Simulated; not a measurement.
YNiC2:

```xyz
4
Lattice="3.6105 0.0000 0.0000 0.0000 2.2428 2.9912 0.0000 -2.2428 2.9912" Properties=species:S:1:pos:R:3 pbc="T T T"
Y     0.0000    0.0000    0.0188
Ni    1.8053    0.0000    3.6698
C     1.8053   -0.6846    1.8140
C     1.8053    0.6846    1.8140
```

The cell is a database's computed one.

Base run:

| Property | Result |
| --- | --- |
| Program | unnamed code |
| Functional | r2SCAN |
| Potentials or basis | built-in PAW |
| Cutoff | 500 eV (not typed: the program's choice for these potentials) |
| k mesh | 7 × 8 × 8 |
| Occupations | fermi-dirac, width 0.05 eV |
| Spin | collinear spin, ferromagnetic start |
| Starting moments | [0.0, 1.0, 0.0, 0.0] μB |

Its results: band gap on the k mesh none (metal or under the smearing width); pressure -0.2 GPa; net moment 0.00 μB per cell; largest force 0.107 eV/Å.

Q: After a change of settings the same cell gave: band gap on the k mesh none (metal or under the smearing width); pressure 4.9 GPa; net moment 0.00 μB per cell; largest force 0.156 eV/Å. Which change was it?
A. functional from r2SCAN to PBE; cutoff from 500 eV (not typed: the program's choice for these potentials) to 420 eV (not typed: the program's choice for these potentials); occupations from fermi-dirac, width 0.05 eV to gaussian, width 0.012 eV
B. functional from r2SCAN to BLYP; cutoff from 500 eV (not typed: the program's choice for these potentials) to 420 eV (not typed: the program's choice for these potentials)
C. functional from r2SCAN to revPBE; cutoff from 500 eV (not typed: the program's choice for these potentials) to 420 eV (not typed: the program's choice for these potentials)

A: C.

Caveats: the PAW data sets come from PBE, with cores solved anew for the run's functional, which leaves a small shift of forces and pressure; the starting moments weren't kept; the magnetic or orbital state may not be the lowest (some runs).

Wall-clock times with 4 atoms in the input: revPBE band structure, 25 s on 2 threads; BLYP band structure, 29 s on 2 threads; PBE single point, 29 s on one thread; r2SCAN band structure, 2.4 min on one thread. They ran on various Intel Xeon processors. Launch command of the longest: `dft run input.yaml --threads 1 --pin off --max-ram 3584MiB --backend cpu --events-out ev --progress --plain --runs-dir out`. The times give a sense of scale, and aren't a controlled comparison. The hosts were shared with other jobs. The program was a development build.
